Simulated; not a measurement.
Bands of LiAg

```
Li Ag
1.0
     3.16800    0.00000    0.00000
     0.00000    3.16800    0.00000
     0.00000    0.00000    3.16800
Li Ag
1 1
Direct
  0.00000 0.00000 0.00000
  0.50000 0.50000 0.50000
```

Atoms are numbered in the order listed.

The cell comes from COD entry 9008815, which wasn't checked; take it as a given geometry.

All numbers below come from DFT, LDA, all-electron LAPW, scalar-relativistic.

Numerical set-up: a Γ-centred 13×13×13 k mesh, Fermi–Dirac smearing of 0.05 eV, basis error target 0.5 meV/atom, no spin polarisation.

Points in fractions of the reciprocal vectors of this cell: Γ (0, 0, 0), X (0, 0.5, 0), M (0.5, 0.5, 0), R (0.5, 0.5, 0.5). The path joins them by straight lines in the order Γ–X–M–Γ–R–X–R–M; legs that retrace an earlier one aren't tabulated. Energies are in eV from the Fermi level.

Is there a gap?

none: bands cross the Fermi level, a metal.

List the levels between -14 and 6 eV at the symmetry points.


Γ: -6.11, -5.28 (×2), -3.87 (×3)
X: -5.40, -5.11, -4.41 (×2), -3.82, -1.67, -1.31
M: -5.31, -4.92, -4.28 (×2), -3.41, 0.10 (×2), 2.28
R: -5.28 (×3), -3.38 (×2), 4.29 (×3)

Timing: the run behind this (2 atoms in its input) needed 18 s of wall time on one thread of Arm Neoverse V2, with a peak memory of 0.34 GiB. Command: `dft run input.yaml --threads 1 --pin off --max-ram 3072MiB --backend cpu --events-out ev --progress --plain --runs-dir out`. The host was shared, and the program was a development build.
